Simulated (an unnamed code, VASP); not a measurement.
# Hf3N4 in VASP and in the unnamed code

```
CELL_PARAMETERS angstrom
0.00000 4.50849 4.50849
4.50849 0.00000 4.50849
4.50849 4.50849 0.00000
ATOMIC_POSITIONS crystal
Hf 0.12500 0.12500 0.62500
Hf 0.12500 0.12500 0.12500
Hf 0.75000 0.75000 0.75000
Hf 0.12500 0.62500 0.12500
Hf 0.50000 0.50000 0.50000
Hf 0.62500 0.12500 0.12500
N 0.36745 0.36745 0.89765
N 0.36745 0.89765 0.36745
N 0.89765 0.36745 0.36745
N 0.36745 0.36745 0.36745
N 0.88255 0.88255 0.88255
N 0.35235 0.88255 0.88255
N 0.88255 0.88255 0.35235
N 0.88255 0.35235 0.88255
```

Alike in both runs: functional PBE; k mesh 6 × 6 × 6; occupations fermi-dirac, width 0.02 eV; no spin polarisation.

The unnamed code relaxed the structure, and its values are those at the end. VASP's run is a single point on that final structure, the one shown.

|  | VASP | unnamed code |
| --- | --- | --- |
| version | VASP 6.6.1 | unnamed code |
| potentials or method | VASP PAW PBE potentials, release 64 (Hf_pv, N) | plane-wave PAW, scalar-relativistic |
| plane-wave cutoff (eV) | 520 | 420 |
| valence electrons in the cell | 100 | 196 |

|  | VASP | unnamed code | unnamed code less VASP |
| --- | --- | --- | --- |
| gap on the k mesh at the Fermi level (eV) | 0.90 | 0.88 | -0.018 |
| pressure (GPa) | 3.6 | 5.4 | +1.79 |
| rms of the force components (eV/Å) | 0.041 | 0.013 | -0.0278 |

The two sets of potentials don't hold the same shells in valence. The unnamed code warned: «gradients_without_spin_orbit».

Caveats: spin-orbit coupling is left out, which moves the levels of the heavy elements. A k mesh can miss the band edges.

How long it took:

|  | VASP | unnamed code |
| --- | --- | --- |
| wall time | not given | 23 s |
| run on | 1 core | 1 thread |
| processor | Intel Xeon 6975P-C (Granite Rapids) | Intel Xeon 6975P-C (Granite Rapids) |
| launch command | `mpirun -np 1 vasp_std > vasp.out` | `dft run input.yaml --threads 1 --pin off --max-ram 2560MiB --backend cpu --events-out ev --progress --plain --runs-dir out` |

Each time is that of a single run on a host shared with other jobs, which can slow it. The unnamed code's time covers its whole relaxation, of 2 steps. The unnamed code was a development build.
